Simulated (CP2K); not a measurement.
InCo3N:

```
In Co N
1.0
     3.82710    0.00000    0.00000
     0.00000    3.82710    0.00000
     0.00000    0.00000    3.82710
In Co N
1 3 1
Cartesian
  0.0000 0.0000 0.0000
  0.0000 1.9136 1.9136
  1.9136 0.0000 1.9136
  1.9136 1.9136 0.0000
  1.9136 1.9136 1.9136
```

The cell comes from a database or a generator and needn't be the stable form of this composition.

Program: CP2K 2026.2. Alike in all runs: potentials or basis POTENTIAL_UZH In GTH-PBE-q13, Co GTH-PBE-q17, N GTH-PBE-q5; DZVP-MOLOPT-PBE-GTH basis; spin collinear, ferromagnetic start; cell as given; k mesh 7 × 7 × 7; smearing fermi-dirac 0.05 eV.

Q: Order these runs on this cell by their pressure, lowest first.
A. level PBEsol; points a segment of the path (NPOINTS) 6; bands added on the path 4
B. level LDA; points a segment of the path (NPOINTS) 6; bands added on the path 4
C. level OLYP
D. level vdW-DF-cx; cutoff of the non-local correlation (Ry) 300

A: B (-9.4 GPa), A (-3.3 GPa), D (-1.8 GPa), C (3.8 GPa).

Caveats: the potentials were made for another functional, which shifts forces and pressure; the basis of atomic orbitals isn't converged, which shifts pressures, moduli and gaps.

Runs at the PBE level aren't shown here.

Wall times with 5 atoms in the input: LDA band structure, 4 min; vdW-DF-cx single point, 4.8 min; OLYP single point, 7.1 min; PBEsol band structure, 7.5 min. They ran on one thread of Arm Neoverse V1. Launch command of the longest: `OMP_NUM_THREADS=1 cp2k.psmp -i inco3n_bands.inp -o inco3n_bands.out`. This isn't a like-for-like benchmark. The hosts were shared, so the times are rough.
